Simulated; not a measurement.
**Run, PbBrF**

input.yaml

```yaml
crystal:
  lattice:
    - [4.200898, 0.0, 0.0]
    - [0.0, 4.200898, 0.0]
    - [0.0, 0.0, 7.627946]
  atoms:
    - { symbol: Pb, position: [0.0, 0.5, 0.195] }
    - { symbol: Pb, position: [0.5, 0.0, 0.805] }
    - { symbol: Br, position: [0.0, 0.5, 0.65] }
    - { symbol: Br, position: [0.5, 0.0, 0.35] }
    - { symbol: F, position: [0.5, 0.5, 0.0] }
    - { symbol: F, position: [0.0, 0.0, 0.0] }
  symmetry: { tolerance: 0.0003 }
kpoints:
  mp_grid: { grid: [6, 6, 4], shift: [0, 0, 0] }
  band_path:
    path:
      - [0.0, 0.0, 0.0]
      - [0.0, 0.5, 0.0]
      - [0.5, 0.5, 0.0]
      - [0.0, 0.0, 0.0]
      - [0.0, 0.0, 0.5]
      - [0.0, 0.5, 0.5]
      - [0.5, 0.5, 0.5]
      - [0.0, 0.0, 0.5]
      - [0.0, 0.5, 0.0]
      - [0.0, 0.5, 0.5]
      - [0.5, 0.5, 0.0]
    npoints: 6
magnetization:
  spin_polarized: false
scf:
  occupations: { method: fermi_dirac }
  lower_state_search: "off"
  max_iter: 200
hamiltonian:
  pseudopotentials: { kind: paw }
  xc: pbe
basis:
  ecutwfc: 420
  fft_grid_basis: typed
output:
  forces: true
  stress: true
  eigenvalues: true
  bader: true
  populations: true
  elf: true
  write_potential: true
  volumetric_format: npy
  dos:
    e_range: [-12, 8]
    de: 0.05
    projected: { site_lists: { Br: [Br], F: [F], Pb: [Pb] } }
checkpoint:
  read: saved_state
```

The saved state is an earlier solution for the same cell, perhaps on another mesh. 

Excerpt of what it printed:

```
SCF iter   1: F=—  Δρ=3.01e-4  dr2=7.84e-5
SCF iter   2: F=—  Δρ=1.60e-4  dr2=1.71e-5
SCF iter   3: F=—  Δρ=7.55e-5  dr2=6.09e-6
SCF iter   4: F=—  Δρ=1.97e-5  dr2=4.93e-7
SCF iter   5: F=-31000.3072 eV  Δρ=4.74e-6  dr2=2.27e-8
Free energy (F): -31000.3072 eV
Harris-Foulkes:  -31000.3072 eV  (|F-HF|=7.84e-8)
Internal energy: -31000.3072 eV  (E = F + TS)
E sigma→0 (E₀):  -31000.3072 eV
Entropy (-TS):    0.0000 eV (-0.000 meV/atom)
Fermi energy:    7.2353 eV
--- Per-component energies (eV) ---
  E_band       = -205.5012
  E_kinetic    = 1250.5138
  E_local      = -4402.5896  (includes V_loc(G=0)·N_el)
  E_nonlocal   = 987.7369
  E_hartree    = 1723.8732
  E_xc         = -1131.7888
  E_vxc        = -677.9969  (∫ρ·V_xc dr)
  E_paw        = -25697.4264  (= ΣΔE_a)
  E_vpaw       = -810.9168  (= ΣTr[D̂ρ^β])
  E_aug_tail   = 0.0042  (compensation charges beyond the density's cutoff)
  E_ewald      = -3730.6305
  E_smearing   =  0.0000  (= −TS)
--- Stress (GPa, compression-positive) ---
        1.3560       0.0000       0.0000
        0.0000       1.3560       0.0000
        0.0000       0.0000       1.4400
  P = ⅓ Tr σ = 1.3840 GPa (13.840 kbar)
--- Löwdin populations: 6 sites ---
  site symbol       q [e]
     0     Pb     13.1175
     1     Pb     13.1175
     2     Br      7.2787
     3     Br      7.2787
     4      F      7.5290
     5      F      7.5290
  spilling = 0.0027 (of n_electrons = 56.0000)
```

Origin: a database entry at a rescaled volume.

The run behind this (6 atoms in its input) took 37 s on one thread (processor not recorded). The program was a development build.
